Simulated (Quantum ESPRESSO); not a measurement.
# In (Im-3m) in Quantum ESPRESSO: notebook

One crystal, In, is run at these levels: SOGGA, BEEF-vdW; tasks: band structure.

Program: Quantum ESPRESSO 7.5. These are calculated values, not measurements. Logs are shortened: lines on timing, memory, paths and dates and some standing lists are left out, and cuts for length are marked.

**1. Starting point**

The structure is cubic, space group Im-3m (No. 229). Conventional cell: a = 3.765 Å, b = 3.765 Å, c = 3.765 Å, α = 90.00°, β = 90.00°, γ = 90.00°. Around In (site symmetry m-3m) lie 8 In at 3.26 Å.

This isn't the form of In at room conditions, which is tetragonal.

**2. Band structure, SOGGA (cell strained at random at fixed volume)**

pw.in

```
&CONTROL
  calculation = 'scf'
  prefix = 'pwscf'
  outdir = './tmp'
  pseudo_dir = './pseudo'
  tprnfor = .true.
  tstress = .true.
  disk_io = 'low'
/
&SYSTEM
  ibrav = 0
  nat = 1
  ntyp = 1
  ecutwfc = 70
  nbnd = 12
  input_dft = 'XC-000I-000I-150L-130L-000I-000I'
  occupations = 'smearing'
  smearing = 'fd'
  degauss = 0.00734986
/
&ELECTRONS
  conv_thr = 2d-10
  electron_maxstep = 120
  mixing_beta = 0.5
/
ATOMIC_SPECIES
In   114.8180 In_ONCV_PBE-1.2.upf
CELL_PARAMETERS bohr
  -3.5793132451    3.5374066786    3.5010011048
   3.5839865378   -3.5792168691    3.5474845880
   3.5878831531    3.5877886668   -3.5428112953
ATOMIC_POSITIONS bohr
In     0.1613644651    0.0663783019   -0.0266366360
K_POINTS automatic
10 10 10 0 0 0
```

bands.in

```
&CONTROL
  calculation = 'bands'
  prefix = 'pwscf'
  outdir = './tmp'
  pseudo_dir = './pseudo'
  disk_io = 'low'
  verbosity = 'high'
/
&SYSTEM
  ibrav = 0
  nat = 1
  ntyp = 1
  ecutwfc = 70
  nbnd = 12
  input_dft = 'XC-000I-000I-150L-130L-000I-000I'
  occupations = 'smearing'
  smearing = 'fd'
  degauss = 0.00734986
/
&ELECTRONS
  conv_thr = 1d-08
  electron_maxstep = 120
  mixing_beta = 0.5
  diago_full_acc = .true.
/
ATOMIC_SPECIES
In   114.8180 In_ONCV_PBE-1.2.upf
CELL_PARAMETERS bohr
  -3.5793132451    3.5374066786    3.5010011048
   3.5839865378   -3.5792168691    3.5474845880
   3.5878831531    3.5877886668   -3.5428112953
ATOMIC_POSITIONS bohr
In     0.1613644651    0.0663783019   -0.0266366360
K_POINTS crystal
60
 0.0000000000  0.0000000000  0.5000000000 1
 0.0000000000  0.0000000000  0.4285714286 1
 0.0000000000  0.0000000000  0.3571428571 1
 0.0000000000  0.0000000000  0.2857142857 1
 0.0000000000  0.0000000000  0.2142857143 1
 0.0000000000  0.0000000000  0.1428571429 1
 0.0000000000  0.0000000000  0.0714285714 1
 0.0000000000  0.0000000000  0.0000000000 1
 0.0714285714  0.0000000000 -0.0714285714 1
 0.1428571429  0.0000000000 -0.1428571429 1
 0.2142857143  0.0000000000 -0.2142857143 1
 0.2857142857  0.0000000000 -0.2857142857 1
 0.3571428571  0.0000000000 -0.3571428571 1
 0.4285714286  0.0000000000 -0.4285714286 1
 0.5000000000  0.0000000000 -0.5000000000 1
 0.5000000000  0.0000000000  0.0000000000 1
 0.4285714286  0.0000000000  0.0000000000 1
 0.3571428571  0.0000000000  0.0000000000 1
 0.2857142857  0.0000000000  0.0000000000 1
 0.2142857143  0.0000000000  0.0000000000 1
 0.1428571429  0.0000000000  0.0000000000 1
 0.0714285714  0.0000000000  0.0000000000 1
 0.0000000000  0.0000000000  0.0000000000 1
-0.0625000000  0.0625000000  0.0000000000 1
-0.1250000000  0.1250000000  0.0000000000 1
-0.1875000000  0.1875000000  0.0000000000 1
-0.2500000000  0.2500000000  0.0000000000 1
-0.3125000000  0.3125000000  0.0000000000 1
-0.3750000000  0.3750000000  0.0000000000 1
-0.4375000000  0.4375000000  0.0000000000 1
-0.5000000000  0.5000000000  0.0000000000 1
-0.5000000000  0.5000000000  0.5000000000 1
-0.4545454545  0.4545454545  0.4545454545 1
-0.4090909091  0.4090909091  0.4090909091 1
-0.3636363636  0.3636363636  0.3636363636 1
-0.3181818182  0.3181818182  0.3181818182 1
-0.2727272727  0.2727272727  0.2727272727 1
-0.2272727273  0.2272727273  0.2272727273 1
-0.1818181818  0.1818181818  0.1818181818 1
-0.1363636364  0.1363636364  0.1363636364 1
-0.0909090909  0.0909090909  0.0909090909 1
-0.0454545455  0.0454545455  0.0454545455 1
 0.0000000000  0.0000000000  0.0000000000 1
 0.0000000000  0.0625000000 -0.0625000000 1
 0.0000000000  0.1250000000 -0.1250000000 1
 0.0000000000  0.1875000000 -0.1875000000 1
 0.0000000000  0.2500000000 -0.2500000000 1
 0.0000000000  0.3125000000 -0.3125000000 1
 0.0000000000  0.3750000000 -0.3750000000 1
 0.0000000000  0.4375000000 -0.4375000000 1
 0.0000000000  0.5000000000 -0.5000000000 1
 0.0000000000  0.5000000000  0.0000000000 1
 0.0000000000  0.4375000000  0.0000000000 1
 0.0000000000  0.3750000000  0.0000000000 1
 0.0000000000  0.3125000000  0.0000000000 1
 0.0000000000  0.2500000000  0.0000000000 1
 0.0000000000  0.1875000000  0.0000000000 1
 0.0000000000  0.1250000000  0.0000000000 1
 0.0000000000  0.0625000000  0.0000000000 1
 0.0000000000  0.0000000000  0.0000000000 1
```

Potentials or basis: SG15 PBE 1.2.

On the command line:

```bash
$ OMP_NUM_THREADS=1 pw.x -in pw.in > pw.out
$ OMP_NUM_THREADS=1 pw.x -in bands.in > bands.out
```

pw.out:

```text
This program is part of the open-source Quantum ESPRESSO suite
     for quantum simulation of materials; please cite
         "P. Giannozzi et al., J. Phys.:Condens. Matter 21 395502 (2009);
         "P. Giannozzi et al., J. Phys.:Condens. Matter 29 465901 (2017);
         "P. Giannozzi et al., J. Chem. Phys. 152 154105 (2020);
     in publications or presentations arising from this work. More details at

     IMPORTANT: XC functional enforced from input :
     Exchange-correlation= XC-000I-000I-150L-130L-000I-000I
                           (   0   0 150 130   0   0   0)
     Any further DFT definition will be discarded
     Please, verify this is what you really want

     G-vector sticks info
     --------------------
     sticks:   dense  smooth     PW     G-vecs:    dense   smooth      PW
     Sum         795     795    277                14277    14277    2971

     Using Slab Decomposition

     bravais-lattice index     =            0
     lattice parameter (alat)  =       6.1304  a.u.
     unit-cell volume          =     180.0856 (a.u.)^3
     number of atoms/cell      =            1
     number of atomic types    =            1
     number of electrons       =        13.00
     number of Kohn-Sham states=           12
     kinetic-energy cutoff     =      70.0000  Ry
     charge density cutoff     =     280.0000  Ry
     scf convergence threshold =      2.0E-10
     mixing beta               =       0.5000
     number of iterations used =            8  plain     mixing
     Exchange-correlation= XC-000I-000I-150L-130L-000I-000I
                           (   0   0 150 130   0   0   0)

     celldm(1)=   6.130395  celldm(2)=   0.000000  celldm(3)=   0.000000
     celldm(4)=   0.000000  celldm(5)=   0.000000  celldm(6)=   0.000000

     crystal axes: (cart. coord. in units of alat)
               a(1) = (  -0.583863   0.577028   0.571089 )
               a(2) = (   0.584626  -0.583848   0.578671 )
               a(3) = (   0.585261   0.585246  -0.577909 )

     reciprocal axes: (cart. coord. in units 2 pi/alat)
               b(1) = ( -0.001605  0.865518  0.874881 )
               b(2) = (  0.854212  0.004073  0.869204 )
               b(3) = (  0.853753  0.859382  0.004532 )

     PseudoPot. # 1 for In read from file:
     In_ONCV_PBE-1.2.upf
     Pseudo is Norm-conserving, Zval = 13.0
     Generated using ONCVPSP code by D. R. Hamann
     Using radial grid of  602 points,  6 beta functions with:
                l(1) =   0
                l(2) =   0
                l(3) =   1
                l(4) =   1
                l(5) =   2
                l(6) =   2

     atomic species   valence    mass     pseudopotential
     In               13.00   114.81800     In( 1.00)

     No symmetry found

   Cartesian axes

     site n.     atom                  positions (alat units)
         1        In     tau(   1) = (   0.0263220   0.0108277  -0.0043450  )

     number of k points=   504  Fermi-Dirac smearing, width (Ry)=  0.0073

     Number of k-points >= 100: set verbosity='high' to print them.

     Dense  grid:    14277 G-vectors     FFT dimensions: (  36,  36,  36)

     WARNING: libxc functional with ID  130 depends
      on external parameters: check the user_guide of
      QE if you need to modify them or to check their
      default values.

     Initial potential from superposition of free atoms

     starting charge      12.8954, renormalised to      13.0000
     Starting wfcs are random

     Self-consistent Calculation

     iteration #  1     ecut=    70.00 Ry     beta= 0.50
     Davidson diagonalization with overlap
     ethr =  1.00E-02,  avg # of iterations =  7.9

     Threshold (ethr) on eigenvalues was too large:
     Diagonalizing with lowered threshold

     Davidson diagonalization with overlap
     ethr =  2.51E-04,  avg # of iterations =  3.3

     total energy              =    -104.29036928 Ry
     estimated scf accuracy    <       0.02508641 Ry

     iteration #  2     ecut=    70.00 Ry     beta= 0.50
     Davidson diagonalization with overlap
     ethr =  1.93E-04,  avg # of iterations =  2.1

     total energy              =    -104.29403803 Ry
     estimated scf accuracy    <       0.00103739 Ry

     iteration #  3     ecut=    70.00 Ry     beta= 0.50
     Davidson diagonalization with overlap
     c_bands:  1 eigenvalues not converged
     ethr =  7.98E-06,  avg # of iterations =  4.0

     total energy              =    -104.29422100 Ry
     estimated scf accuracy    <       0.00010567 Ry

     iteration #  4     ecut=    70.00 Ry     beta= 0.50
     Davidson diagonalization with overlap
     ethr =  8.13E-07,  avg # of iterations =  2.0

     total energy              =    -104.29422746 Ry
     estimated scf accuracy    <       0.00000025 Ry

     iteration #  5     ecut=    70.00 Ry     beta= 0.50
     Davidson diagonalization with overlap
     ethr =  1.96E-09,  avg # of iterations =  4.5

     total energy              =    -104.29422836 Ry
     estimated scf accuracy    <       0.00000008 Ry

     iteration #  6     ecut=    70.00 Ry     beta= 0.50
     Davidson diagonalization with overlap
     ethr =  6.38E-10,  avg # of iterations =  2.0

     total energy              =    -104.29422835 Ry
     estimated scf accuracy    <       0.00000012 Ry

     iteration #  7     ecut=    70.00 Ry     beta= 0.50
     Davidson diagonalization with overlap
     ethr =  6.38E-10,  avg # of iterations =  2.0

     End of self-consistent calculation

     Number of k-points >= 100: set verbosity='high' to print the bands.

     the Fermi energy is    10.9640 ev

!    total energy              =    -104.29422836 Ry
     estimated scf accuracy    <          1.7E-10 Ry
     smearing contrib. (-TS)   =      -0.00112760 Ry
     internal energy E=F+TS    =    -104.29310076 Ry

     The total energy is F=E-TS. E is the sum of the following terms:
     one-electron contribution =     -25.49718663 Ry
     hartree contribution      =      21.29662563 Ry
     xc contribution           =     -13.65174767 Ry
     ewald contribution        =     -86.44079208 Ry

     convergence has been achieved in   7 iterations

     Forces acting on atoms (cartesian axes, Ry/au):

     atom    1 type  1   force =     0.00000000    0.00000000    0.00000000

     Total force =     0.000000     Total SCF correction =     0.000002

     Computing stress (Cartesian axis) and pressure

          total   stress  (Ry/bohr**3)                   (kbar)     P=      -22.42
  -0.00015747  -0.00000325  -0.00000135          -23.16       -0.48       -0.20
  -0.00000325  -0.00015522   0.00001373           -0.48      -22.83        2.02
  -0.00000135   0.00001373  -0.00014458           -0.20        2.02      -21.27

=------------------------------------------------------------------------------=
   JOB DONE.
=------------------------------------------------------------------------------=
```

It took 3.4 min on 1 thread of Arm Neoverse V1, shared host; peak memory 0.2 GiB.

What came out:

- Free energy: -1418.9953 eV
- Pressure: -2.2 GPa
- Band gap on the k mesh: none (metal or under the smearing width)

Stress tensor (GPa, compression positive):
```
-2.32 -0.05 -0.02
-0.05 -2.28  0.20
-0.02  0.20 -2.13
```

Levels at the corners of the path, in eV from the Fermi level:
```csv
point,band 3,band 4,band 5,band 6,band 7,band 8,band 9,band 10
X,-14.08,-14.06,-13.89,-3.89,-3.12,6.11,7.55,10.05
Γ,-14.32,-14.06,-14.05,-9.34,10.96,11.00,11.21,13.06
Y,-14.07,-14.05,-13.89,-3.78,-3.08,5.93,7.34,9.90
L,-14.07,-14.06,-13.88,-3.64,-3.02,5.77,7.18,9.82
Γ,-14.32,-14.06,-14.05,-9.34,10.96,11.00,11.21,13.06
Z,-14.08,-14.06,-13.89,-3.85,-3.11,6.08,7.53,10.06
N,-13.94,-13.93,-13.92,1.06,1.18,1.31,1.54,5.13
Γ,-14.32,-14.06,-14.05,-9.34,10.96,11.00,11.21,13.06
M,-14.06,-14.05,-13.89,-3.84,-3.09,5.95,7.27,9.92
R,-14.07,-14.05,-13.89,-3.80,-3.08,5.94,7.36,9.86
Γ,-14.32,-14.06,-14.05,-9.34,10.96,11.00,11.21,13.06
```

Caveat: the potentials were made for another functional, which shifts forces and pressure; SOGGA exchange is joined with the correlation of PBE here; spin-orbit coupling is left out, which moves the levels of the heavy elements.

**3. Band structure, BEEF-vdW**

pw.in

```
&CONTROL
  calculation = 'scf'
  prefix = 'pwscf'
  outdir = './tmp'
  pseudo_dir = './pseudo'
  tprnfor = .true.
  tstress = .true.
  disk_io = 'low'
/
&SYSTEM
  space_group = 229
  A = 3.76505048
  nat = 1
  ntyp = 1
  ecutwfc = 70
  nbnd = 12
  input_dft = 'beef-vdw'
  occupations = 'smearing'
  smearing = 'gaussian'
  degauss = 0.01469973
  tot_charge = 1
/
&ELECTRONS
  conv_thr = 1d-06
  electron_maxstep = 120
  mixing_beta = 0.5
/
ATOMIC_SPECIES
In   114.8180 In.upf
ATOMIC_POSITIONS crystal_sg
In     0.0000000000    0.0000000000    0.0000000000
K_POINTS automatic
10 10 10 0 0 0
```

bands.in

```
&CONTROL
  calculation = 'bands'
  prefix = 'pwscf'
  outdir = './tmp'
  pseudo_dir = './pseudo'
  disk_io = 'low'
  verbosity = 'high'
/
&SYSTEM
  space_group = 229
  A = 3.76505048
  nat = 1
  ntyp = 1
  ecutwfc = 70
  nbnd = 12
  input_dft = 'beef-vdw'
  occupations = 'smearing'
  smearing = 'gaussian'
  degauss = 0.01469973
  tot_charge = 1
/
&ELECTRONS
  conv_thr = 1d-08
  electron_maxstep = 120
  mixing_beta = 0.5
  diago_full_acc = .true.
/
ATOMIC_SPECIES
In   114.8180 In.upf
ATOMIC_POSITIONS crystal_sg
In     0.0000000000    0.0000000000    0.0000000000
K_POINTS crystal
60
 0.0000000000  0.0000000000  0.0000000000 1
-0.0416666667 -0.0416666667 -0.0416666667 1
-0.0833333333 -0.0833333333 -0.0833333333 1
-0.1250000000 -0.1250000000 -0.1250000000 1
-0.1666666667 -0.1666666667 -0.1666666667 1
-0.2083333333 -0.2083333333 -0.2083333333 1
-0.2500000000 -0.2500000000 -0.2500000000 1
-0.2916666667 -0.2916666667 -0.2916666667 1
-0.3333333333 -0.3333333333 -0.3333333333 1
-0.3750000000 -0.3750000000 -0.3750000000 1
-0.4166666667 -0.4166666667 -0.4166666667 1
-0.4583333333 -0.4583333333 -0.4583333333 1
-0.5000000000 -0.5000000000 -0.5000000000 1
-0.4375000000 -0.4375000000 -0.5000000000 1
-0.3750000000 -0.3750000000 -0.5000000000 1
-0.3125000000 -0.3125000000 -0.5000000000 1
-0.2500000000 -0.2500000000 -0.5000000000 1
-0.1875000000 -0.1875000000 -0.5000000000 1
-0.1250000000 -0.1250000000 -0.5000000000 1
-0.0625000000 -0.0625000000 -0.5000000000 1
 0.0000000000  0.0000000000 -0.5000000000 1
 0.0000000000  0.0000000000 -0.4444444444 1
 0.0000000000  0.0000000000 -0.3888888889 1
 0.0000000000  0.0000000000 -0.3333333333 1
 0.0000000000  0.0000000000 -0.2777777778 1
 0.0000000000  0.0000000000 -0.2222222222 1
 0.0000000000  0.0000000000 -0.1666666667 1
 0.0000000000  0.0000000000 -0.1111111111 1
 0.0000000000  0.0000000000 -0.0555555556 1
 0.0000000000  0.0000000000  0.0000000000 1
-0.0227272727  0.0227272727 -0.0227272727 1
-0.0454545455  0.0454545455 -0.0454545455 1
-0.0681818182  0.0681818182 -0.0681818182 1
-0.0909090909  0.0909090909 -0.0909090909 1
-0.1136363636  0.1136363636 -0.1136363636 1
-0.1363636364  0.1363636364 -0.1363636364 1
-0.1590909091  0.1590909091 -0.1590909091 1
-0.1818181818  0.1818181818 -0.1818181818 1
-0.2045454545  0.2045454545 -0.2045454545 1
-0.2272727273  0.2272727273 -0.2272727273 1
-0.2500000000  0.2500000000 -0.2500000000 1
-0.2708333333  0.1875000000 -0.2708333333 1
-0.2916666667  0.1250000000 -0.2916666667 1
-0.3125000000  0.0625000000 -0.3125000000 1
-0.3333333333  0.0000000000 -0.3333333333 1
-0.3541666667 -0.0625000000 -0.3541666667 1
-0.3750000000 -0.1250000000 -0.3750000000 1
-0.3958333333 -0.1875000000 -0.3958333333 1
-0.4166666667 -0.2500000000 -0.4166666667 1
-0.4375000000 -0.3125000000 -0.4375000000 1
-0.4583333333 -0.3750000000 -0.4583333333 1
-0.4791666667 -0.4375000000 -0.4791666667 1
-0.5000000000 -0.5000000000 -0.5000000000 1
-0.2500000000  0.2500000000 -0.2500000000 1
-0.2083333333  0.2083333333 -0.2916666667 1
-0.1666666667  0.1666666667 -0.3333333333 1
-0.1250000000  0.1250000000 -0.3750000000 1
-0.0833333333  0.0833333333 -0.4166666667 1
-0.0416666667  0.0416666667 -0.4583333333 1
 0.0000000000  0.0000000000 -0.5000000000 1
```

Potentials or basis: unnamed-code NC SR PBE.

On the command line:

```bash
$ OMP_NUM_THREADS=1 pw.x -in pw.in > pw.out
$ OMP_NUM_THREADS=1 pw.x -in bands.in > bands.out
```

Wall time 2.5 min (1 thread of Arm Neoverse V1, shared host); peak memory 0.09 GiB.

Results (log left out):

```yaml
Free_energy: -1836.3276 eV
Pressure: -74.7 GPa
Band_gap_on_the_k_mesh: none (metal or under the smearing width)
```

Levels at the corners of the path, in eV from the Fermi level:
| point | band 3 | band 4 | band 5 | band 6 | band 7 | band 8 | band 9 | band 10 |
| --- | --- | --- | --- | --- | --- | --- | --- | --- |
| Γ | -13.30 | -13.05 | -13.05 | -7.15 | 12.71 | 12.71 | 12.71 | 15.60 |
| H | -12.94 | -12.94 | -12.94 | 2.62 | 3.52 | 3.52 | 3.52 | 7.92 |
| N | -13.07 | -13.06 | -12.91 | -1.91 | -0.67 | 7.89 | 9.57 | 12.47 |
| Γ | -13.30 | -13.05 | -13.05 | -7.15 | 12.71 | 12.71 | 12.71 | 15.60 |
| P | -13.21 | -13.06 | -13.06 | -0.48 | 2.54 | 2.54 | 2.54 | 22.09 |
| H | -12.94 | -12.94 | -12.94 | 2.62 | 3.52 | 3.52 | 3.52 | 7.92 |
| P | -13.21 | -13.06 | -13.06 | -0.48 | 2.54 | 2.54 | 2.54 | 22.09 |
| N | -13.07 | -13.06 | -12.91 | -1.91 | -0.67 | 7.89 | 9.57 | 12.47 |

Caveat: the cell carries a net charge on a neutralising background, which shifts energy and pressure; the potentials were made for another functional, which shifts forces and pressure; the pressure on the cell as given is tens of GPa; spin-orbit coupling is left out, which moves the levels of the heavy elements.
